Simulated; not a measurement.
## A vibration from a frozen displacement in K2Pt

Level of theory: DFT r2SCAN, scalar-relativistic, plane waves, PAW. The runs took a 500 eV cutoff, a Γ-centred 6×6×6 mesh and Gaussian smearing (0.05 eV). Spin–orbit coupling is left out, which matters for the heavy elements here. No spin polarisation. Energies are free energies at this smearing, counted from the undisturbed cell; pressure is positive in compression.

Zero of the scan (as given, not relaxed at this level; it stands at -0.1 GPa, and it needn't be the usual structure):

```
K Pt
1.0
     0.00000    3.78146    3.78146
     3.78146    0.00000    3.78146
     3.78146    3.78146    0.00000
K Pt
2 1
Direct
  0.75000 0.75000 0.75000
  0.25000 0.25000 0.25000
  0.00000 0.00000 0.00000
```

Every K atom is moved by x along the Cartesian unit vector (0.577, 0.577, 0.577); the cell and all other atoms stay fixed. The cell's volume is 108.15 Å³; the moved atoms weigh 78.197 u together and the others 195.084 u. Some rows repeat others by symmetry and weren't run.

```csv
x (Å),ΔE (meV/cell),total force on the moved atoms along the move (eV/Å),pressure (GPa)
-0.5000,252.49,1.1246,0.8760
-0.4375,188.21,0.9360,0.6400
-0.3750,135.08,0.7675,0.4390
-0.3125,91.95,0.6156,0.2713
-0.2500,57.89,0.4768,0.1358
-0.1875,32.15,0.3487,0.0315
-0.1250,14.16,0.2283,-0.0424
-0.0625,3.52,0.1129,-0.0865
0.0000,0.00,0.0000,-0.1012
0.0625,3.52,-0.1129,-0.0865
0.1250,14.16,-0.2283,-0.0424
0.1875,32.15,-0.3487,0.0315
0.2500,57.89,-0.4768,0.1358
0.3125,91.95,-0.6156,0.2713
0.3750,135.08,-0.7675,0.4390
0.4375,188.21,-0.9360,0.6400
0.5000,252.49,-1.1246,0.8760
```

Task: What frequency belongs to this motion?

Result: The force constant is k = −dF/dx = 1.807 eV/Å², from the parabola through x = -0.0625, 0 and 0.0625. In every cell the moved atoms swing against the rest, so the mass is μ = m₁m₂/(m₁ + m₂) = 55.821 u, and ν̃ = 521.5 cm⁻¹ × √(|k|/μ) = 94 cm⁻¹. To first order in x, and within 1 %, the force on every atom lies along the move and, within each of the two groups, in proportion to the atom's mass, so this is itself a mode at the zone centre of this cell, taken without macroscopic field (the transverse frequency in a polar insulator).

Task: How far does the harmonic law reach?

Result: At x = -0.500 Å, kx²/2 = 225.86 meV against the computed 252.49 meV (+11.8 %): the well stiffens in this direction at large amplitude.

Task: The pressure changes with x². What does that say about the frequency under compression?

Result: With E = k(V)x²/2, k ∝ V^(−2γ) and x scaling with the cell as V^(1/3), P − P0 = −∂E/∂V = (2γ − 2/3) ΔE/V. At x = 0.1250 Å, V(P − P0) = 108.15 × 0.05879 / 160.2 eV = 39.68 meV and ΔE = 14.16 meV, so γ = 1/3 + V(P − P0)/(2ΔE) = 1.73. This is the Grüneisen parameter of the motion under uniform scaling of the cell: shrinking the cell evenly by 1 % in volume raises the frequency by about 1.73 %.

Cost: 9 of the runs behind this (r2SCAN single point; inputs of 3 atoms) took 1.9 to 4.8 s of wall time each (median 4.4 s), on one thread (processor not recorded). The program was a development build.
